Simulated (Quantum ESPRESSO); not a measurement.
# HfPt (Pm-3m) in Quantum ESPRESSO: equation of state

How stiff is HfPt in PBE, and what volume does it want? The cell is scaled to several volumes.

Everything below comes from runs of Quantum ESPRESSO 7.5. Logs are shortened: lines on timing, memory, paths and dates and some standing lists are left out, and cuts for length are marked.

## 1. Starting point

It takes space group Pm-3m (No. 221, cubic). The conventional cell has a = 3.230 Å, b = 3.230 Å, c = 3.230 Å, α = 90.00°, β = 90.00°, γ = 90.00°. Pt (site symmetry m-3m) is surrounded by 8 Hf at 2.80 Å. Hf (site symmetry m-3m) has 8 Pt at 2.80 Å as nearest neighbours.

## 2. Single point, PBE, 15.84 Å³/atom

File pw.in:

```
&CONTROL
  calculation = 'scf'
  prefix = 'pwscf'
  outdir = './tmp'
  pseudo_dir = './pseudo'
  tprnfor = .true.
  tstress = .true.
  disk_io = 'nowf'
/
&SYSTEM
  ibrav = 0
  nat = 2
  ntyp = 2
  ecutwfc = 60
  ecutrho = 440
  nbnd = 21
  occupations = 'smearing'
  smearing = 'fd'
  degauss = 0.00367493
/
&ELECTRONS
  conv_thr = 4d-10
  electron_maxstep = 120
  mixing_beta = 0.5
/
ATOMIC_SPECIES
Pt   195.0840 pt_pbe_v1.4.uspp.F.UPF
Hf   178.4900 Hf-sp.oncvpsp.upf
CELL_PARAMETERS angstrom
   3.1640631312    0.0000000000    0.0000000000
   0.0000000000    3.1640631312    0.0000000000
   0.0000000000    0.0000000000    3.1640631312
ATOMIC_POSITIONS crystal
Pt     0.5000000000    0.5000000000    0.5000000000
Hf     0.0000000000    0.0000000000    0.0000000000
K_POINTS automatic
8 8 8 0 0 0
```

Potentials or basis: SSSP 1.3 efficiency PBE.

Command:

```
$ OMP_NUM_THREADS=1 pw.x -in pw.in > pw.out
```

pw.out:

```text
This program is part of the open-source Quantum ESPRESSO suite
     for quantum simulation of materials; please cite
         "P. Giannozzi et al., J. Phys.:Condens. Matter 21 395502 (2009);
         "P. Giannozzi et al., J. Phys.:Condens. Matter 29 465901 (2017);
         "P. Giannozzi et al., J. Chem. Phys. 152 154105 (2020);
     in publications or presentations arising from this work. More details at

     Message from routine setup:
     using ibrav=0 with symmetry is DISCOURAGED, use correct ibrav instead

     G-vector sticks info
     --------------------
     sticks:   dense  smooth     PW     G-vecs:    dense   smooth      PW
     Sum        1245     673    213                33371    13397    2325

     Using Slab Decomposition

     bravais-lattice index     =            0
     lattice parameter (alat)  =       5.9792  a.u.
     unit-cell volume          =     213.7627 (a.u.)^3
     number of atoms/cell      =            2
     number of atomic types    =            2
     number of electrons       =        28.00
     number of Kohn-Sham states=           21
     kinetic-energy cutoff     =      60.0000  Ry
     charge density cutoff     =     440.0000  Ry
     scf convergence threshold =      4.0E-10
     mixing beta               =       0.5000
     number of iterations used =            8  plain     mixing
     Exchange-correlation= PBE
                           (   1   4   3   4   0   0   0)

     celldm(1)=   5.979213  celldm(2)=   0.000000  celldm(3)=   0.000000
     celldm(4)=   0.000000  celldm(5)=   0.000000  celldm(6)=   0.000000

     crystal axes: (cart. coord. in units of alat)
               a(1) = (   1.000000   0.000000   0.000000 )
               a(2) = (   0.000000   1.000000   0.000000 )
               a(3) = (   0.000000   0.000000   1.000000 )

     reciprocal axes: (cart. coord. in units 2 pi/alat)
               b(1) = (  1.000000  0.000000  0.000000 )
               b(2) = (  0.000000  1.000000  0.000000 )
               b(3) = (  0.000000  0.000000  1.000000 )

     PseudoPot. # 1 for Pt read from file:
     pt_pbe_v1.4.uspp.F.UPF
     Pseudo is Ultrasoft + core correction, Zval = 16.0
     Generated by new atomic code, or converted to UPF format
     Using radial grid of  985 points,  6 beta functions with:
                l(1) =   0
                l(2) =   0
                l(3) =   1
                l(4) =   1
                l(5) =   2
                l(6) =   2
     Q(r) pseudized with  8 coefficients,  rinner =    1.300   1.300   1.300
                                                       1.300   1.300

     PseudoPot. # 2 for Hf read from file:
     Hf-sp.oncvpsp.upf
     Pseudo is Norm-conserving + core correction, Zval = 12.0
     Generated using ONCVPSP code by D. R. Hamann
     Using radial grid of 1656 points,  8 beta functions with:
                l(1) =   0
                l(2) =   0
                l(3) =   1
                l(4) =   1
                l(5) =   2
                l(6) =   2
                l(7) =   3
                l(8) =   3

     atomic species   valence    mass     pseudopotential
     Pt               16.00   195.08400     Pt( 1.00)
     Hf               12.00   178.49000     Hf( 1.00)

     48 Sym. Ops., with inversion, found

   Cartesian axes

     site n.     atom                  positions (alat units)
         1        Pt     tau(   1) = (   0.5000000   0.5000000   0.5000000  )
         2        Hf     tau(   2) = (   0.0000000   0.0000000   0.0000000  )

     number of k points=    35  Fermi-Dirac smearing, width (Ry)=  0.0037
                       cart. coord. in units 2pi/alat
        k(    1) = (   0.0000000   0.0000000   0.0000000), wk =   0.0039062
        k(    2) = (   0.0000000   0.0000000   0.1250000), wk =   0.0234375
        k(    3) = (   0.0000000   0.0000000   0.2500000), wk =   0.0234375
        k(    4) = (   0.0000000   0.0000000   0.3750000), wk =   0.0234375
        k(    5) = (   0.0000000   0.0000000  -0.5000000), wk =   0.0117188
        k(    6) = (   0.0000000   0.1250000   0.1250000), wk =   0.0468750
[... 27 lines left out ...]
        k(   34) = (   0.3750000  -0.5000000  -0.5000000), wk =   0.0234375
        k(   35) = (  -0.5000000  -0.5000000  -0.5000000), wk =   0.0039062

     Dense  grid:    33371 G-vectors     FFT dimensions: (  40,  40,  40)

     Smooth grid:    13397 G-vectors     FFT dimensions: (  30,  30,  30)

     Initial potential from superposition of free atoms

     starting charge      27.4981, renormalised to      28.0000

     negative rho (up, down):  1.876E-01 0.000E+00
     Starting wfcs are   22 randomized atomic wfcs

     Self-consistent Calculation

     iteration #  1     ecut=    60.00 Ry     beta= 0.50
     Davidson diagonalization with overlap
     ethr =  1.00E-02,  avg # of iterations =  3.1

     negative rho (up, down):  1.728E-01 0.000E+00

     total energy              =    -322.67753707 Ry
     estimated scf accuracy    <       1.99547037 Ry

     iteration #  2     ecut=    60.00 Ry     beta= 0.50
     Davidson diagonalization with overlap
     ethr =  7.13E-03,  avg # of iterations =  2.0

     negative rho (up, down):  1.768E-01 0.000E+00

     total energy              =    -323.42355362 Ry
     estimated scf accuracy    <       2.00355458 Ry
[... 73 lines left out ...]
     iteration # 11     ecut=    60.00 Ry     beta= 0.50
     Davidson diagonalization with overlap
     ethr =  1.57E-10,  avg # of iterations =  2.2

     negative rho (up, down):  1.748E-01 0.000E+00

     total energy              =    -323.62608446 Ry
     estimated scf accuracy    <          6.7E-09 Ry

     iteration # 12     ecut=    60.00 Ry     beta= 0.50
     Davidson diagonalization with overlap
     ethr =  2.39E-11,  avg # of iterations =  2.0

     negative rho (up, down):  1.748E-01 0.000E+00

     End of self-consistent calculation

          k = 0.0000 0.0000 0.0000 (  1743 PWs)   bands (ev):

   -40.0340 -31.4021 -31.4021 -31.4021  -8.5774  -8.5774  -8.5774  12.0545
    15.2689  15.2689  18.3558  18.3558  18.3558  23.4136  23.4136  27.6340
    27.6340  27.6340  29.8065  29.8065  29.8065

          k = 0.0000 0.0000 0.1250 (  1691 PWs)   bands (ev):

   -40.0313 -31.4093 -31.4012 -31.4012  -8.6564  -8.5746  -8.5746  12.4300
    15.4176  15.5299  18.3142  18.3142  18.4363  23.0191  23.5159  26.1872
    26.1872  27.4016  28.6432  31.6139  31.6139

          k = 0.0000 0.0000 0.2500 (  1687 PWs)   bands (ev):

   -40.0246 -31.4268 -31.3992 -31.3992  -8.8423  -8.5679  -8.5679  13.4744
    15.8296  16.1703  18.2296  18.2296  18.6432  22.0638  23.2766  24.4842
    24.4842  26.8477  27.2470  34.3998  34.3998
[... 55 lines left out ...]
          k = 0.0000 0.3750 0.3750 (  1670 PWs)   bands (ev):

   -39.9973 -31.4484 -31.4458 -31.3922  -8.9474  -8.9245  -8.5188  15.0127
    15.5372  17.1098  17.4285  18.8387  19.3507  22.0881  23.0992  23.6342
    26.0334  27.4126  28.3125  32.2225  33.9697

          k = 0.0000 0.3750-0.5000 (  1676 PWs)   bands (ev):

   -39.9937 -31.4557 -31.4476 -31.3914  -8.9978  -8.9211  -8.5115  15.0322
    15.2768  17.0745  17.1224  19.1655  20.5347  21.4896  23.2308  23.8276
    26.7471  27.2707  28.2715  32.3937  33.3528

          k = 0.0000-0.5000-0.5000 (  1652 PWs)   bands (ev):

   -39.9900 -31.4563 -31.4563 -31.3905  -8.9810  -8.9810  -8.5034  14.8567
    15.0952  16.9152  16.9152  20.0700  20.7484  22.4177  22.4177  24.2494
    27.4517  27.4517  28.2199  32.3547  33.1067

          k = 0.1250 0.1250 0.1250 (  1692 PWs)   bands (ev):

   -40.0254 -31.4091 -31.4091 -31.4059  -8.6652  -8.6366  -8.6366  13.1161
    15.8623  15.8623  18.0638  18.0638  18.6318  23.2037  23.2037  24.0338
    26.0669  26.0669  31.1446  31.4745  31.4745

          k = 0.1250 0.1250 0.2500 (  1676 PWs)   bands (ev):

   -40.0182 -31.4268 -31.4070 -31.4057  -8.8249  -8.6349  -8.6300  14.0207
    16.1834  16.4894  17.8591  17.9190  18.4827  22.6436  23.0124  23.8346
    24.3912  26.2528  29.6312  32.4051  34.1211

          k = 0.1250 0.1250 0.3750 (  1678 PWs)   bands (ev):
[... 29 lines left out ...]
          k = 0.1250 0.3750 0.3750 (  1673 PWs)   bands (ev):

   -39.9940 -31.4474 -31.4452 -31.4008  -8.9411  -8.9230  -8.5884  15.3749
    15.7829  17.0823  17.3237  18.7920  19.1261  22.0107  22.7586  23.9924
    26.5293  26.8056  29.5897  31.6623  33.5591

          k = 0.1250 0.3750-0.5000 (  1674 PWs)   bands (ev):

   -39.9905 -31.4548 -31.4465 -31.4000  -8.9943  -8.9191  -8.5817  15.3882
    15.5373  17.0551  17.0848  19.0831  20.5561  21.0845  22.6689  24.1727
    27.2217  27.5681  28.8790  32.0276  32.3822

          k = 0.1250-0.5000-0.5000 (  1680 PWs)   bands (ev):

   -39.9868 -31.4553 -31.4553 -31.3991  -8.9799  -8.9799  -8.5748  15.2296
    15.3874  16.9101  16.9101  20.0814  20.7896  21.7853  21.7853  24.5661
    28.2010  28.2010  28.2546  31.4226  32.0962

          k = 0.2500 0.2500 0.2500 (  1677 PWs)   bands (ev):

   -40.0023 -31.4259 -31.4259 -31.4227  -8.7964  -8.7768  -8.7768  15.5138
    17.1714  17.1714  17.2291  17.4024  17.4024  23.1835  23.1835  24.7170
    24.7170  24.7398  30.8234  33.1127  33.1127

          k = 0.2500 0.2500 0.3750 (  1676 PWs)   bands (ev):

   -39.9942 -31.4450 -31.4236 -31.4236  -8.9431  -8.7714  -8.7601  16.0537
    16.6027  17.2390  17.3014  17.4996  18.3890  22.1318  22.7420  24.1464
    26.0401  26.2628  30.7151  31.5048  34.5325

          k = 0.2500 0.2500-0.5000 (  1674 PWs)   bands (ev):

   -39.9909 -31.4532 -31.4236 -31.4226  -9.0076  -8.7691  -8.7481  16.1102
    16.3468  17.2611  17.2692  17.7337  19.8206  20.6077  22.5183  24.0134
    26.7862  27.7742  29.4836  31.4565  33.2106

          k = 0.2500 0.3750 0.3750 (  1669 PWs)   bands (ev):

   -39.9860 -31.4448 -31.4437 -31.4216  -8.9258  -8.9193  -8.7529  16.1856
    16.4432  17.0480  17.2920  18.5448  18.6265  21.9544  22.0496  25.0390
    26.5717  27.3498  30.1304  31.4177  33.0814

          k = 0.2500 0.3750-0.5000 (  1672 PWs)   bands (ev):

   -39.9826 -31.4528 -31.4440 -31.4207  -8.9861  -8.9144  -8.7475  16.1084
    16.3324  17.0710  17.1347  18.7582  20.2864  20.5330  21.9243  25.1929
    27.3134  28.7949  29.7807  29.8623  32.4918

          k = 0.2500-0.5000-0.5000 (  1672 PWs)   bands (ev):

   -39.9791 -31.4526 -31.4526 -31.4198  -8.9772  -8.9772  -8.7434  16.0997
    16.3007  16.9327  16.9327  20.1093  20.6021  20.6021  20.8530  25.5506
    28.3397  28.6173  29.7351  29.7351  31.5080

          k = 0.3750 0.3750 0.3750 (  1679 PWs)   bands (ev):

   -39.9780 -31.4423 -31.4422 -31.4422  -8.9157  -8.9157  -8.9075  16.4352
    17.0800  17.0800  18.0758  18.3512  18.3512  21.5092  21.5092  26.6229
    26.6229  27.3261  29.3465  32.9853  33.0950

          k = 0.3750 0.3750-0.5000 (  1678 PWs)   bands (ev):

   -39.9747 -31.4508 -31.4416 -31.4411  -8.9779  -8.9142  -8.9039  16.5705
    16.8875  17.1288  18.1856  18.2427  19.7287  20.4353  21.3312  26.6708
    27.0163  27.6257  30.3176  30.6758  33.0830

          k = 0.3750-0.5000-0.5000 (  1680 PWs)   bands (ev):

   -39.9714 -31.4499 -31.4499 -31.4403  -8.9745  -8.9745  -8.9070  16.8178
    17.0321  17.0321  17.8846  19.5982  19.5982  20.1373  20.7058  26.0941
    27.1876  28.4271  31.0182  31.2729  31.2729

          k =-0.5000-0.5000-0.5000 (  1640 PWs)   bands (ev):

   -39.9682 -31.4488 -31.4488 -31.4488  -8.9734  -8.9734  -8.9734  17.1156
    17.1156  17.1156  19.1841  19.1841  19.1841  20.1490  20.1490  24.9854
    28.4639  28.4639  31.2504  32.0320  32.0320

     the Fermi energy is    22.0835 ev

!    total energy              =    -323.62608446 Ry
     estimated scf accuracy    <          1.3E-10 Ry
     smearing contrib. (-TS)   =      -0.00115972 Ry
     internal energy E=F+TS    =    -323.62492474 Ry

     The total energy is F=E-TS. E is the sum of the following terms:
     one-electron contribution =     -35.00610020 Ry
     hartree contribution      =      38.47874554 Ry
     xc contribution           =     -85.78446375 Ry
     ewald contribution        =    -241.31310633 Ry

     convergence has been achieved in  12 iterations

     negative rho (up, down):  1.748E-01 0.000E+00

     Forces acting on atoms (cartesian axes, Ry/au):

     atom    1 type  1   force =     0.00000000    0.00000000    0.00000000
     atom    2 type  2   force =     0.00000000    0.00000000    0.00000000

     Total force =     0.000000     Total SCF correction =     0.000000

     Computing stress (Cartesian axis) and pressure

     negative rho (up, down):  1.748E-01 0.000E+00
          total   stress  (Ry/bohr**3)                   (kbar)     P=      393.36
   0.00267400   0.00000000   0.00000000          393.36        0.00        0.00
   0.00000000   0.00267400   0.00000000            0.00      393.36        0.00
   0.00000000   0.00000000   0.00267400            0.00        0.00      393.36

=------------------------------------------------------------------------------=
   JOB DONE.
=------------------------------------------------------------------------------=
```

Wall time 18 s (1 thread of Intel Xeon Platinum 8488C (Sapphire Rapids), shared host); peak memory 0.19 GiB.

What came out:

```yaml
Free_energy: -4403.1572 eV
Pressure: 39.3 GPa
Band_gap_on_the_k_mesh: none (metal or under the smearing width)
```

## 3. Single point, PBE, 16.18 Å³/atom

Edit pw.in of step 2 so:

```diff
@@ -29,5 +29,5 @@
 CELL_PARAMETERS angstrom
-   3.1640631312    0.0000000000    0.0000000000
-   0.0000000000    3.1640631312    0.0000000000
-   0.0000000000    0.0000000000    3.1640631312
+   3.1863460000    0.0000000000    0.0000000000
+   0.0000000000    3.1863460000    0.0000000000
+   0.0000000000    0.0000000000    3.1863460000
 ATOMIC_POSITIONS crystal
```

Potentials or basis: SSSP 1.3 efficiency PBE.

Command:

```
$ OMP_NUM_THREADS=1 pw.x -in pw.in > pw.out
```

It took 21 s on 1 thread of Intel Xeon Platinum 8488C (Sapphire Rapids), shared host; peak memory 0.19 GiB.

It converged, with:

```yaml
Free_energy: -4403.3090 eV
Pressure: 32.6 GPa
Band_gap_on_the_k_mesh: none (metal or under the smearing width)
```

## 4. Single point, PBE, 16.51 Å³/atom

Edit pw.in of step 3 so:

```diff
@@ -29,5 +29,5 @@
 CELL_PARAMETERS angstrom
-   3.1863460000    0.0000000000    0.0000000000
-   0.0000000000    3.1863460000    0.0000000000
-   0.0000000000    0.0000000000    3.1863460000
+   3.2083214945    0.0000000000    0.0000000000
+   0.0000000000    3.2083214945    0.0000000000
+   0.0000000000    0.0000000000    3.2083214945
 ATOMIC_POSITIONS crystal
```

Command:

```
$ OMP_NUM_THREADS=1 pw.x -in pw.in > pw.out
```

Run time: 19 s. Hardware: 1 thread of Intel Xeon Platinum 8488C (Sapphire Rapids), shared host; peak memory 0.2 GiB.

It converged, with:

```
Free energy            : -4403.4338 eV
Pressure               : 26.4 GPa
Band gap on the k mesh : none (metal or under the smearing width)
```

## 5. Single point, PBE, 16.85 Å³/atom

Edit pw.in of step 4 so:

```diff
@@ -29,5 +29,5 @@
 CELL_PARAMETERS angstrom
-   3.2083214945    0.0000000000    0.0000000000
-   0.0000000000    3.2083214945    0.0000000000
-   0.0000000000    0.0000000000    3.2083214945
+   3.2300000000    0.0000000000    0.0000000000
+   0.0000000000    3.2300000000    0.0000000000
+   0.0000000000    0.0000000000    3.2300000000
 ATOMIC_POSITIONS crystal
```

Command:

```
$ OMP_NUM_THREADS=1 pw.x -in pw.in > pw.out
```

Run time: 19 s. Hardware: 1 thread of Intel Xeon Platinum 8488C (Sapphire Rapids), shared host; peak memory 0.2 GiB.

It converged, with:

* Free energy: -4403.5340 eV
* Pressure: 20.9 GPa
* Band gap on the k mesh: none (metal or under the smearing width)

## 6. Single point, PBE, 17.19 Å³/atom

Edit pw.in of step 5 so:

```diff
@@ -29,5 +29,5 @@
 CELL_PARAMETERS angstrom
-   3.2300000000    0.0000000000    0.0000000000
-   0.0000000000    3.2300000000    0.0000000000
-   0.0000000000    0.0000000000    3.2300000000
+   3.2513913519    0.0000000000    0.0000000000
+   0.0000000000    3.2513913519    0.0000000000
+   0.0000000000    0.0000000000    3.2513913519
 ATOMIC_POSITIONS crystal
```

Potentials or basis: SSSP 1.3 efficiency PBE.

Command:

```
$ OMP_NUM_THREADS=1 pw.x -in pw.in > pw.out
```

Wall time 23 s (1 thread of Intel Xeon Platinum 8488C (Sapphire Rapids), shared host); peak memory 0.21 GiB.

The run converged. Its results:

| Item | Value |
| --- | --- |
| Free energy | -4403.6120 eV |
| Pressure | 15.8 GPa |
| Band gap on the k mesh | none (metal or under the smearing width) |

## 7. Single point, PBE, 17.52 Å³/atom

Edit pw.in of step 6 so:

```diff
@@ -29,5 +29,5 @@
 CELL_PARAMETERS angstrom
-   3.2513913519    0.0000000000    0.0000000000
-   0.0000000000    3.2513913519    0.0000000000
-   0.0000000000    0.0000000000    3.2513913519
+   3.2725048743    0.0000000000    0.0000000000
+   0.0000000000    3.2725048743    0.0000000000
+   0.0000000000    0.0000000000    3.2725048743
 ATOMIC_POSITIONS crystal
```

Command:

```
$ OMP_NUM_THREADS=1 pw.x -in pw.in > pw.out
```

Run time: 16 s. Hardware: 1 thread of Intel Xeon Platinum 8488C (Sapphire Rapids), shared host; peak memory 0.21 GiB.

It converged, with:

```yaml
Free_energy: -4403.6695 eV
Pressure: 11.2 GPa
Band_gap_on_the_k_mesh: none (metal or under the smearing width)
```

## 8. Single point, PBE, 17.86 Å³/atom

Edit pw.in of step 7 so:

```diff
@@ -29,5 +29,5 @@
 CELL_PARAMETERS angstrom
-   3.2725048743    0.0000000000    0.0000000000
-   0.0000000000    3.2725048743    0.0000000000
-   0.0000000000    0.0000000000    3.2725048743
+   3.2933494164    0.0000000000    0.0000000000
+   0.0000000000    3.2933494164    0.0000000000
+   0.0000000000    0.0000000000    3.2933494164
 ATOMIC_POSITIONS crystal
```

Command:

```
$ OMP_NUM_THREADS=1 pw.x -in pw.in > pw.out
```

Run time: 23 s. Hardware: 1 thread of Intel Xeon Platinum 8488C (Sapphire Rapids), shared host; peak memory 0.21 GiB.

It converged, with:

```yaml
Free_energy: -4403.7085 eV
Pressure: 7.0 GPa
Band_gap_on_the_k_mesh: none (metal or under the smearing width)
```

## 9. Equation of state, PBE

Potentials or basis: SSSP 1.3 efficiency PBE.

This step only gathers the single runs of the series.

Results:

| Quantity | Value |
| --- | --- |
| Equilibrium volume | 18.52 Å³/atom (rough: see the caveat) |
| Bulk modulus | 184 GPa (rough) |

Energy against volume, from the lowest point:
```tsv
volume (Å³/atom)	energy (meV/atom)
15.838	275.68
16.175	199.76
16.512	137.37
16.849	87.26
17.186	48.29
17.523	19.52
17.860	0.00
```

Caveat: the minimum lies near or beyond the end of the volumes run. The run has no spin-orbit coupling, so splittings on Hf, Pt are missing.
